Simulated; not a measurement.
# YbSb2 (Cmcm): equation of state

Aim: energy against volume of YbSb2 in PBEsol, for its equilibrium volume and stiffness.

Everything below comes from runs of the program. Logs are shortened: lines on timing, memory, paths and dates and some standing lists are left out, and cuts for length are marked.

### 1 The structure

The structure is orthorhombic, space group Cmcm (No. 63). The conventional cell has a = 4.596 Å, b = 16.877 Å, c = 4.343 Å, α = 90.00°, β = 90.00°, γ = 90.00°. Yb (site symmetry m2m) has 10 Sb at 3.23 to 3.60 Å as nearest neighbours. Around Sb (site symmetry m2m) lie 4 Sb at 3.17 Å and 4 Yb at 3.31 to 3.39 Å. Sb (site symmetry m2m) has 2 Sb at 3.01 Å and 4 Yb at 3.23 Å as nearest neighbours.

The cell is a database's computed one.

### 2 Single point, PBEsol, collinear spin, ferromagnetic start, 26.39 Å³/atom (volume scaled by 0.94)

input.yaml reads:

```yaml
crystal:
  lattice:
    - [2.251329856, -8.2661198281, 0.0]
    - [2.251329856, 8.2661198281, 0.0]
    - [0.0, 0.0, 4.2543620619]
  atoms:
    - { symbol: Yb, position: [0.102224, 0.897776, 0.75], spin: 1.0 }
    - { symbol: Yb, position: [0.897776, 0.102224, 0.25], spin: 1.0 }
    - { symbol: Sb, position: [0.743291, 0.256709, 0.75] }
    - { symbol: Sb, position: [0.256709, 0.743291, 0.25] }
    - { symbol: Sb, position: [0.43828, 0.56172, 0.75] }
    - { symbol: Sb, position: [0.56172, 0.43828, 0.25] }
hamiltonian:
  xc: pbesol
  pseudopotentials: { kind: paw }
magnetization:
  spin_polarized: true
kpoints:
  mp_grid: { grid: [6, 6, 6] }
scf:
  occupations: { method: fermi_dirac, width: 0.05 }
output:
  forces: true
  stress: true
  eigenvalues: true
  write_density: true
  write_potential: true
  elf: true
  volumetric_format: npy
```

Potentials or basis: built-in PAW.

The run is started by

```bash
$ dft run input.yaml --threads 2 --pin off --max-ram 5632MiB --backend cpu --events-out ev --progress --plain --runs-dir out
```

The log of the run:

```text
Warning: where an SCF of this run starts from atoms to list the orders of its open shells, Yb (sites 0, 1, from 0) starts with 0.44 μB on its 4f shell and 0.44 μB on its 5d shell, in the place of the 1.00 μB that the deck gives it: its open shells can hold no more by Hund's first rule. To start from spheres of the given moment, type scf.initial_density.shell_occupations: []
Warning: RAYON_NUM_THREADS=2 ignored (pool sized by the plan → 2); use --threads N
Engine: dft, aarch64-unknown-linux-gnu
Pseudopotentials: kind: paw
Pseudopotential: Yb, paw, valence charge 24, recommended cutoff 420 eV (normal), Yb.paw
Pseudopotential: Sb, paw, valence charge 15, recommended cutoff 420 eV (normal), Sb.paw
Functional definition: PBEsol
  exchange = pbesol_x
  correlation = pbesol_c
Crystal: 6 atoms, lattice volume = 158.345 Å³
Basis set: ecut = 420 eV, 3115 PW (Γ), exchange–correlation on 120×120×60 points (8 copies of the dense FFT grid, shifted against one another)
Bands: 66, of which v1, the nominal top of the filled ones, is band 54 counted from 1 (53 counted from 0)
Symmetry: 8 space group operations
Space group: Cmcm (ITA 63), of the structure as read, at distance tolerance 5.4e-5 Å
Magnetic group: BNS 63.457 (UNI 555), of the structure as read, at distance tolerance 5.4e-5 Å
k-points: 52 of 216
Non-local potential: Yb, projectors of the file, l = 0: 3, l = 1: 2, l = 2: 2, l = 3: 3
Non-local potential: Sb, projectors of the file, l = 0: 2, l = 1: 2, l = 2: 2, l = 3: 2
PAW form: soft (Blöchl's): semilocal exchange-correlation on the pseudo side does not see the compensation charge
PAW frozen core: Yb, regenerated for the run's functional, and the local potential with it (the file was generated under x = pbe(κ = 0.804, μ = 0.2195149727645171), c = pbe(β = 0.06672455060314922))
PAW frozen core: Sb, regenerated for the run's functional, and the local potential with it (the file was generated under x = pbe(κ = 0.804, μ = 0.2195149727645171), c = pbe(β = 0.06672455060314922))
PAW one-centre angular grid: Yb, 590 points (default); XC on 64 Gauss nodes
PAW one-centre angular grid: Sb, 590 points (default); XC on 64 Gauss nodes
Initial density: superposition of atomic densities (chi_scale 0.1, normalization cell)
Starting moments: Σ|m| = 2 μB on 2 of 6 sites
Initial wavefunctions: pseudopotential atomic-orbital guess
Functional: x = pbesol(κ = 0.804, μ = 0.12345679012345678), c = pbesol(β = 0.046)
iter 1 solved again at ethr=4.78e-4 eV; its pass at ethr=3.10e-3 eV (dr2=5.17e-1 eV) is discarded
SCF iter   1: F=—  HF=-52989.603919 eV  |F-HF|=—  |Δ(HF+E_count)|=         —  Δρ=2.75e-2 (↑2.75e-2 ↓1.85e-2)  dr2=5.18e-1  dr2_m=6.70e-1  M=0.225 μB ∫|m|=0.273 μB  β_m=0.30  ethr=4.78e-4  ⟨swp⟩=2.3  Hψ=39743  notcnv=0
Mixer restart at iter 1: flushing history
preconditioner: auto → Kerker (q_TF=auto, 2.560 Å⁻¹)  [metal: Δε(μ)=0.008 eV  Ē_g=17.958 eV  σ=0.050 eV  W_gap=0.04  n_scr=44 (ndim 8)  ℏωp=30.1 eV  f_vac=0.000  D(μ)=4.24/eV (n_scr^D=30)]
spin=Collinear: Kerker preconditioning applied to the charge; magnetization (m = ρ↑ − ρ↓) channel mixes plain (no charge-response kernel on spin).
SCF iter   2: F=—  HF=-52989.516779 eV  |F-HF|=—  |Δ(HF+E_count)|=   8.71e-2  Δρ=1.86e-2 (↑1.86e-2 ↓1.64e-2)  dr2=2.73e-1  dr2_m=3.87e-1  M=0.157 μB ∫|m|=0.201 μB  β_m=0.65  ethr=4.78e-4  ⟨swp⟩=2.9  Hψ=10541  notcnv=0
SCF iter   3: F=—  HF=-52989.972702 eV  |F-HF|=—  |Δ(HF+E_count)|=   4.56e-1  Δρ=1.09e-2 (↑1.09e-2 ↓7.28e-3)  dr2=4.02e-1  dr2_m=5.75e-3  M=0.020 μB ∫|m|=0.035 μB  β_m=0.48  ethr=2.53e-4  ⟨swp⟩=5.5  Hψ=17398  notcnv=0  defer=465
SCF iter   4: F=—  HF=-52989.542433 eV  |F-HF|=—  |Δ(HF+E_count)|=   4.30e-1  Δρ=3.36e-3 (↑3.36e-3 ↓2.09e-3)  dr2=3.80e-2  dr2_m=8.70e-4  M=-0.004 μB ∫|m|=0.012 μB  β_m=0.74  ethr=2.53e-4  ⟨swp⟩=3.6  Hψ=16924  notcnv=0  defer=388
SCF iter   5: F=—  HF=-52989.557478 eV  |F-HF|=—  |Δ(HF+E_count)|=   1.50e-2  Δρ=1.56e-3 (↑8.84e-4 ↓1.56e-3)  dr2=1.39e-2  dr2_m=2.35e-4  M=0.002 μB ∫|m|=0.006 μB  β_m=0.87  ethr=3.51e-5  ⟨swp⟩=2.8  Hψ=14486  notcnv=0  defer=388
SCF iter   6: F=—  HF=-52989.571539 eV  |F-HF|=—  |Δ(HF+E_count)|=   1.41e-2  Δρ=1.19e-3 (↑1.19e-3 ↓9.05e-4)  dr2=9.63e-3  dr2_m=3.19e-5  M=-0.001 μB ∫|m|=0.001 μB  β_m=0.85  ethr=1.29e-5  ⟨swp⟩=2.1  Hψ=12689  notcnv=0  defer=388
SCF iter   7: F=—  HF=-52989.571705 eV  |F-HF|=—  |Δ(HF+E_count)|=   1.66e-4  Δρ=2.22e-4 (↑1.67e-4 ↓2.22e-4)  dr2=6.31e-4  dr2_m=3.98e-6  M=0.000 μB ∫|m|=0.000 μB  β_m=0.92  ethr=8.92e-6  ⟨swp⟩=2.1  Hψ=12953  notcnv=0  defer=388
SCF iter   8: F=—  HF=-52989.571548 eV  |F-HF|=—  |Δ(HF+E_count)|=   1.57e-4  Δρ=1.20e-4 (↑1.08e-4 ↓1.20e-4)  dr2=7.89e-5  dr2_m=9.61e-8  M=0.000 μB ∫|m|=0.000 μB  β_m=0.96  ethr=5.84e-7  ⟨swp⟩=2.0  Hψ=13547  notcnv=0  defer=387
SCF iter   9: F=—  HF=-52989.571554 eV  |F-HF|=—  |Δ(HF+E_count)|=   6.82e-6  Δρ=4.33e-5 (↑3.99e-5 ↓4.33e-5)  dr2=1.19e-5  dr2_m=6.85e-9  M=0.000 μB ∫|m|=0.000 μB  β_m=0.98  ethr=7.30e-8  ⟨swp⟩=2.0  Hψ=12502  notcnv=0  defer=387
SCF iter  10: F=—  HF=-52989.571569 eV  |F-HF|=—  |Δ(HF+E_count)|=   1.41e-5  Δρ=7.76e-6 (↑7.37e-6 ↓7.76e-6)  dr2=5.77e-7  dr2_m=2.16e-10  M=-0.000 μB ∫|m|=0.000 μB  β_m=0.99  ethr=1.10e-8  ⟨swp⟩=2.9  Hψ=13512  notcnv=0  defer=387
SCF iter  11: F=—  HF=-52989.571568 eV  |F-HF|=—  |Δ(HF+E_count)|=   7.19e-7  Δρ=7.65e-6 (↑7.28e-6 ↓7.65e-6)  dr2=3.75e-7  dr2_m=6.97e-11  M=0.000 μB ∫|m|=0.000 μB  β_m=0.97  ethr=5.34e-10  ⟨swp⟩=3.0  Hψ=15561  notcnv=0  defer=387
SCF iter  12: F=—  HF=-52989.571568 eV  |F-HF|=—  |Δ(HF+E_count)|=   7.04e-7  Δρ=1.77e-6 (↑1.67e-6 ↓1.77e-6)  dr2=2.68e-8  dr2_m=1.20e-11  M=-0.000 μB ∫|m|=0.000 μB  β_m=0.95  ethr=3.47e-10  ⟨swp⟩=2.3  Hψ=12653  notcnv=0  defer=387
SCF iter  13: F=—  HF=-52989.571569 eV  |F-HF|=—  |Δ(HF+E_count)|=   1.57e-8  Δρ=8.90e-7 (↑8.76e-7 ↓8.90e-7)  dr2=6.36e-9  dr2_m=9.91e-13  M=-0.000 μB ∫|m|=0.000 μB  β_m=0.97  ethr=2.49e-11  ⟨swp⟩=2.0  Hψ=12334  notcnv=0  defer=387
SCF iter  14: F=-52989.571568 eV  HF=-52989.571569 eV  |F-HF|=6.26e-8  |Δ(HF+E_count)|=   7.67e-9  Δρ=2.81e-6 (↑2.81e-6 ↓2.81e-6)  dr2=4.98e-8  dr2_m=1.11e-13  M=-0.000 μB ∫|m|=0.000 μB  ethr=5.89e-12  ⟨swp⟩=14.7  Hψ=61200  notcnv=0
SCF 1 converged in 14 iterations: F = -52989.571568 eV  dr2 = 4.98e-8
WARN: the starting moments were not kept: the SCF closed with an absolute magnetisation of 1.0e-6 μB, where they sum to 2 μB in size (2 sites). That is at most 0.1 of that sum. Measured as dr2_m measures the in/out step, that magnetisation stands 5.1e-14 eV from none, at or under the dr2_threshold of 1.0e-7 eV: it is no larger than a step whose dr2_m would equal this threshold. The system may hold no moment; this SCF shows only that its start led to no more than that. To try another start: raise the starting moments (crystal.atoms[].spin, magnetization.per_species, magnetization.initial_magnetization, or on a non-collinear deck that types none of these the spinor_matrix: blocks that start its atoms; where the total moment is fixed, keep their sum and leave initial_magnetization as it is; typed ones take the place of any that the run laid by itself, positive ones on a crystal's lanthanoids without a Hubbard term where scf.initial_density.shell_occupations: [] is typed) or, if the notice of its spin-set hold's release reads "site moments contracting" or "site moments show no strong build", lengthen the hold (scf.mixing.spin_hold: { on: { confirm: 4 } }). Each may lead to a state that holds a moment. A second SCF, from the converged charge density, with the starting moments and any scf.initial_density.shell_occupations laid on it anew, would have followed, and was not run: the deck does not ask for one (magnetization.retry_lost_moments is false, the default). To let it run, set magnetization.retry_lost_moments: true and run the deck again, where that key's refused combinations let it; where memory then withholds it, that run's warning says so.
SCF converged after 14 iterations
Magnetization: -0.0000 μB (54.0000 up, 54.0000 down)
Absolute magnetization: 0.0000 μB (∫|ρ↑−ρ↓|, with the PAW one-centre terms)
Spin contamination: 0.0000 ħ² per cell (⟨S²⟩ above its minimum at these occupations)
Per-site moments (μB) at R_I (Å): [(-2.2352949127774833e-9, 1.3071615815459636), (-2.2352952083713065e-9, 1.3071615815459636), (4.433044017692012e-8, 1.2809166919805595), (4.433044028955485e-8, 1.2809166919805595), (6.775162849047282e-8, 1.2159669872248977), (6.77516286192142e-8, 1.2159669872248977)]
Free energy (F): -52989.571568 eV
Harris-Foulkes:  -52989.571569 eV  (|F-HF|=6.26e-8)
Internal energy: -52989.547102 eV  (E = F + TS)
E sigma→0 (E₀):  -52989.559335 eV
Entropy (-TS):   -0.024467 eV (-4.078 meV/atom)
Fermi energy:    12.843412 eV
--- Per-component energies (eV) ---
  E_band       = -399.490249
  E_kinetic    = 1550.404452
  E_local      = -17774.345630  (includes V_loc(G=0)·N_el)
  E_nonlocal   = 2557.880764
  E_hartree    = 7904.258850
  E_xc         = -880.186046
  E_vxc        = -800.206684  (∫ρ·V_xc dr)
  E_paw        = -32468.815322  (= ΣΔE_a)
  E_vpaw       = -1741.771870  (= ΣTr[D̂ρ^β])
  E_aug_tail   = -0.000002  (compensation charges beyond the density's cutoff)
  E_ewald      = -13882.329984
  E_core_change = 3.585816  (= ΣΔE_core)
  E_smearing   = -0.024467  (= −TS)
  E_closure    = -0.000000  (closes the sum)
  Σ components = -52989.571568   (vs F -52989.571568, Δ=0.00e0)
--- Forces (eV/Å), atoms counted from 1 ---
  atom   1  Yb    -0.00000000    -0.09431249     0.00000000
  atom   2  Yb     0.00000000     0.09431249    -0.00000000
  atom   3  Sb     0.00000000    -0.23532828     0.00000000
  atom   4  Sb    -0.00000000     0.23532828    -0.00000000
  atom   5  Sb    -0.00000000     0.36048325    -0.00000000
  atom   6  Sb     0.00000000    -0.36048325     0.00000000
  max |Σ_I F_I| component: 5.55e-17 eV/Å
--- Stress (GPa, compression-positive) ---
       -1.815700       0.000000       0.000000
        0.000000      -1.030883       0.000000
        0.000000       0.000000      -0.499634
  P = ⅓ Tr σ = -1.1154 GPa (-11.154 kbar)
--- Band table (eV; the first three rows and the last of 104) ---
  k-point 0 ↑: bands = ["-38.6854", "-38.6835", "-16.3684", "-16.3079", "-16.2377", "-16.2193", "-16.1855", "-16.1749", "-16.1661", "-16.1619", "-16.1547", "-16.1477", "-16.1322", "-16.0790", "-16.0651", "-16.0514", "-16.0427", "-16.0374", "-16.0045", "-16.0025", "-15.9933", "-15.9504", "-11.0935", "-11.0879", "-11.0763", "-11.0187", "-11.0184", "-10.9965", "0.6611", "1.8728", "4.0565", "6.4737", "9.2025", "9.4885", "9.7475", "10.2514", "10.3089", "10.3372", "11.6741", "12.1445", "12.2229", "12.2999", "12.3158", "12.3529", "12.3695", "12.3913", "12.3938", "12.3980", "12.4139", "12.4330", "12.4416", "12.4425", "12.4862", "12.9928", "13.6913", "13.9915", "14.1356", "14.5476", "14.8416", "15.5511", "15.7453", "15.9988", "16.1734", "16.7106", "17.0701", "17.1696"]
  k-point 1 ↑: bands = ["-38.6851", "-38.6834", "-16.3582", "-16.3009", "-16.2245", "-16.2224", "-16.1946", "-16.1858", "-16.1795", "-16.1584", "-16.1440", "-16.1335", "-16.1306", "-16.0807", "-16.0711", "-16.0479", "-16.0432", "-16.0283", "-16.0166", "-16.0061", "-16.0015", "-15.9552", "-11.0881", "-11.0832", "-11.0732", "-11.0395", "-11.0132", "-11.0104", "0.9012", "2.0729", "4.1406", "5.7281", "8.2887", "9.4375", "10.1719", "10.2159", "10.3359", "10.7605", "11.2799", "12.0543", "12.2414", "12.3137", "12.3296", "12.3469", "12.3687", "12.3880", "12.3911", "12.4119", "12.4220", "12.4301", "12.4313", "12.4483", "12.4729", "13.0608", "13.3219", "14.0066", "14.1063", "14.5687", "15.2253", "15.4404", "15.6088", "15.8835", "16.2828", "16.7103", "16.8314", "17.3438"]
  k-point 2 ↑: bands = ["-38.6844", "-38.6834", "-16.3294", "-16.2828", "-16.2423", "-16.2357", "-16.1880", "-16.1860", "-16.1792", "-16.1391", "-16.1379", "-16.1356", "-16.1103", "-16.0875", "-16.0862", "-16.0604", "-16.0384", "-16.0382", "-16.0158", "-16.0124", "-16.0102", "-15.9688", "-11.0793", "-11.0734", "-11.0677", "-11.0666", "-11.0335", "-11.0195", "1.6017", "2.6556", "3.9148", "4.4424", "7.3249", "9.0738", "10.0786", "10.4384", "10.9611", "11.2529", "11.4541", "11.6644", "12.2900", "12.3027", "12.3165", "12.3264", "12.3722", "12.3861", "12.3953", "12.4040", "12.4062", "12.4237", "12.4296", "12.4562", "12.5008", "12.5970", "13.0150", "13.3315", "13.7155", "14.2298", "14.2425", "15.2402", "15.6606", "16.3034", "16.5195", "17.6364", "18.1646", "18.5473"]
  k-point 51 ↓: bands = ["-38.6837", "-38.6837", "-16.2872", "-16.2872", "-16.2595", "-16.2595", "-16.1887", "-16.1887", "-16.1368", "-16.1368", "-16.1206", "-16.1206", "-16.1118", "-16.1118", "-16.0959", "-16.0959", "-16.0280", "-16.0280", "-16.0255", "-16.0255", "-15.9884", "-15.9884", "-11.0832", "-11.0832", "-11.0667", "-11.0667", "-11.0280", "-11.0280", "2.9400", "2.9400", "3.1751", "3.1751", "8.6542", "8.6542", "9.8802", "9.8802", "10.6989", "10.6989", "11.5370", "11.5370", "11.9482", "11.9482", "12.3390", "12.3390", "12.3885", "12.3885", "12.3972", "12.3972", "12.3975", "12.3975", "12.4388", "12.4388", "12.4713", "12.4713", "12.5051", "12.5051", "14.8174", "14.8174", "15.5818", "15.5818", "16.6152", "16.6152", "17.2400", "17.2400", "18.0169", "18.0169"]
```

It took 82 s on 2 threads of Arm Neoverse V1, shared host; peak memory 1 GiB.

What came out:

- Free energy: -52989.5716 eV
- Pressure: -1.1 GPa
- Largest force: 0.360 eV/Å
- Band gap on the k mesh: none (metal or under the smearing width)
- Net moment: 0.00 μB per cell
- Absolute moment: 0.00 μB per cell

Caveat: spin-orbit coupling is left out, which moves the levels of the heavy elements; without U or exact exchange the f levels are misplaced, which can shift volumes; the PAW data sets come from PBE, with cores solved anew for the run's functional, which leaves a small shift of forces and pressure; the starting moments weren't kept.

(Part 1 of 2 ends here.)
